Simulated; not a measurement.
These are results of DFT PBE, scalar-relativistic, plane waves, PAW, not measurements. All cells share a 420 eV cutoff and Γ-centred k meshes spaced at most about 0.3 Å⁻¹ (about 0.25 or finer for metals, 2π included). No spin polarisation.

All energies are static (0 K, no zero-point motion).

Problem. Which of these relaxed structures of K3As is the lowest in energy?
A.

```
K As
1.0
     5.85541    0.00000    0.00000
    -2.92771    5.07093    0.00000
     0.00000    0.00000   10.38528
K As
6 2
Direct
  0.33333 0.66667 0.92158
  0.66667 0.33333 0.42158
  0.00000 0.00000 0.25000
  0.00000 0.00000 0.75000
  0.33333 0.66667 0.57842
  0.66667 0.33333 0.07842
  0.66667 0.33333 0.75000
  0.33333 0.66667 0.25000
```

B.

```
K As
1.0
    -3.39391    3.39391    3.39391
     3.39391   -3.39391    3.39391
     3.39391    3.39391   -3.39391
K As
3 1
Direct
  0.00000 0.50000 0.50000
  0.50000 0.00000 0.50000
  0.50000 0.50000 0.00000
  0.00000 0.00000 0.00000
```

Solution. A. The other, B, lies 249 meV/atom higher. Forms: A Na3As type, P6_3/mmc; B Im-3m. Counting K atoms around As (those within 1.25 times the shortest such distance or 1.15 times the sum of covalent radii; a plus sign parts nearer from farther groups): A has As 5+6; B has As 6. Origin: A, reached from a Materials Project cell; B, invented.

Cells relaxed within their symmetry can be saddle points. Some structure types and database cells were kept out of the candidates from the start, so a known form may be missing.
